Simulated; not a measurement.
Geometry optimisation: input, command and trajectory.

```yaml
crystal:
  lattice:
    - [3.8960751457, 3.8960751457, 5.5019999399]
    - [3.8960751457, -3.8960751457, -5.5019999399]
    - [-3.8960751457, 3.8960751457, -5.5019999399]
  atoms:
    - { symbol: Al, position: [0.4999752203, 0.5042411123, 0.497985804] }
    - { symbol: Ga, position: [0.4965446684, 0.9950900349, 0.9973071257] }
    - { symbol: Al, position: [0.9931031054, 0.9953784587, 0.4952114724] }
    - { symbol: Ga, position: [0.008218213, 0.5060700651, 0.0033445557] }
    - { symbol: Ga, position: [0.9960658329, 0.5005376443, 0.4929774403] }
    - { symbol: Ga, position: [0.9970929914, 0.0009701568, 8.02148e-05] }
    - { symbol: Al, position: [0.4976856271, 0.0020108689, 0.4946468336] }
    - { symbol: Al, position: [0.4976745661, 0.4969594599, 0.998337876] }
    - { symbol: P, position: [0.7469176839, 0.8717140269, 0.6221288045] }
    - { symbol: P, position: [0.7467206165, 0.3712970449, 0.120541812] }
    - { symbol: P, position: [0.2515438537, 0.3730442725, 0.6226724951] }
    - { symbol: P, position: [0.2494267665, 0.8756630156, 0.1229972348] }
    - { symbol: P, position: [0.2468488458, 0.3748532715, 0.1288597763] }
    - { symbol: P, position: [0.2524757979, 0.8729946084, 0.6256497155] }
    - { symbol: P, position: [0.7529402955, 0.8812906985, 0.1284626898] }
    - { symbol: P, position: [0.7528537703, 0.3743123922, 0.6301324594] }
  symmetry: { detect: false }
basis:
  ecutwfc: 420
kpoints:
  mp_grid: { grid: [3, 2, 2], shift: [0.0, 0.5, 0.5] }
hamiltonian:
  xc: pbe
scf:
  occupations: { method: gaussian, width: 0.1 }
  lower_state_search: "off"
output:
  forces: true
  stress: true
  eigenvalues: true
relax:
  adjacent_minimum: "off"
  f_tol: 0.04
  max_steps: 50
  cell: { stress_tol: 0.3 }
```

```bash
dft run input.yaml --threads 4 --pin off --max-ram 9216MiB --backend cpu --events-out ev --progress --plain --runs-dir out
```

Level of theory: DFT PBE, scalar-relativistic, plane waves, PAW.

Of 4 frames 3 are shown, positions in Å and forces in eV/Å; the SCF threshold varies from step to step. Steps run on the plane waves of an earlier cell, with a Pulay correction in the pressure. The basis is chosen afresh for the last frame, the zero of the energies, and at times for earlier ones too; energy and pressure can step there, also at an unchanged geometry. Where two frames share a geometry here, they differ by under 2 meV/atom and 0.3 GPa.

```xyz
16
Lattice="3.8961 3.8961 5.5020 3.8961 -3.8961 -5.5020 -3.8961 3.8961 -5.5020" Properties=species:S:1:pos:R:3:forces:R:3 pbc="T T T" step=1 free_energy_over_end_meV_per_atom=8.18 pressure_GPa=-0.02
Al    1.9723    1.9236   -2.7634   -0.3518    0.5471    0.2003
Ga    1.9259    1.9432   -8.2302    0.2001   -0.0691   -0.1442
Al    5.8179    1.9205   -2.7372    0.2802    0.5805   -0.1621
Ga    1.9907   -1.9266   -2.7576   -0.4136   -0.1978   -0.0376
Ga    3.9102    3.8513    0.0140   -0.2782    0.4090    0.0502
Ga    3.8882    3.8813    5.4802    0.0406   -0.0466    0.1721
Al    0.0197    3.8584    0.0057   -0.1237    0.3953   -0.0410
Al   -0.0144    3.8924   -5.4889    0.0939   -0.0951   -0.2145
P     3.8824    1.9376   -4.1096    0.2686   -0.1201   -0.3557
P     3.8862    1.9323    1.4024    0.1177   -0.0910   -0.0785
P     0.0075    1.9526   -4.0944   -0.1903   -0.1385   -0.2328
P     3.9042   -1.9607   -4.1223    0.0760   -0.1130   -0.2201
P     1.9202    0.0033   -1.4133    0.4223    0.0062    0.5056
P     1.9473    0.0200   -6.8564    0.1085   -0.5032   -0.0654
P     5.8666    0.0004   -1.4130   -0.5459   -0.0859    0.5979
P     1.9365    3.9299   -1.3843    0.2957   -0.4779    0.0258
16
Lattice="3.9412 3.9458 5.4930 3.8632 -3.8823 -5.4828 -3.8777 3.8536 -5.4727" Properties=species:S:1:pos:R:3:forces:R:3 pbc="T T T" step=2 free_energy_over_end_meV_per_atom=0.69 pressure_GPa=0.06
Al    1.9652    1.9518   -2.7413   -0.0530    0.1096    0.1030
Ga    1.9497    1.9396   -8.1938    0.0390   -0.0207   -0.1046
Al    5.8596    1.9794   -2.7241    0.0304    0.1442   -0.0136
Ga    1.9463   -1.9369   -2.7347   -0.1135   -0.0381   -0.0594
Ga    3.9396    3.9162    0.0224   -0.0801    0.0914   -0.0008
Ga    3.9329    3.9343    5.4817    0.0387    0.0287    0.0879
Al    0.0433    3.8907    0.0058   -0.0809    0.0835    0.0652
Al    0.0160    3.8776   -5.4510    0.0260    0.0145   -0.1393
P     3.9108    1.9573   -4.0866    0.0746   -0.0301   -0.1576
P     3.9206    1.9712    1.3821    0.0326    0.0031    0.1322
P     0.0101    1.9362   -4.0933   -0.0445   -0.0911   -0.0152
P     3.8842   -1.9352   -4.1103    0.0302   -0.0492   -0.0547
P     1.9520    0.0149   -1.3712    0.0235   -0.0311    0.0977
P     1.9445   -0.0129   -6.8348    0.0864   -0.0906   -0.0412
P     5.8421    0.0435   -1.3658   -0.0806   -0.0469    0.1346
P     1.9833    3.9068   -1.3567    0.0711   -0.0773   -0.0342
16
Lattice="3.9248 3.9249 5.4885 3.8738 -3.8774 -5.4861 -3.8772 3.8736 -5.4858" Properties=species:S:1:pos:R:3:forces:R:3 pbc="T T T" step=4 free_energy_over_end_meV_per_atom=0.00 pressure_GPa=0.00
Al    1.9605    1.9548   -2.7422   -0.0010    0.0030    0.0003
Ga    1.9581    1.9507   -8.2234    0.0013    0.0024    0.0022
Al    5.8593    1.9779   -2.7380   -0.0036   -0.0004   -0.0002
Ga    1.9403   -1.9434   -2.7398   -0.0040    0.0016    0.0023
Ga    3.9248    3.9147    0.0062    0.0007    0.0056   -0.0020
Ga    3.9216    3.9159    5.4884   -0.0019    0.0036    0.0015
Al    0.0284    3.8952    0.0041   -0.0040    0.0099   -0.0059
Al    0.0184    3.8875   -5.4793   -0.0035    0.0006    0.0025
P     3.9115    1.9610   -4.1068    0.0000   -0.0014    0.0056
P     3.9135    1.9629    1.3767   -0.0011   -0.0075   -0.0152
P     0.0087    1.9435   -4.1065    0.0052    0.0031    0.0002
P     3.8873   -1.9317   -4.1166   -0.0018   -0.0029    0.0028
P     1.9512    0.0099   -1.3687   -0.0001   -0.0091    0.0021
P     1.9550   -0.0027   -6.8519    0.0004   -0.0039   -0.0029
P     5.8388    0.0322   -1.3666    0.0103    0.0006   -0.0003
P     1.9734    3.9013   -1.3687    0.0031   -0.0053    0.0070
```

Time: 35 s on 4 threads of Arm Neoverse V1 (shared host), peak memory 0.79 GiB.

The k mesh is coarse.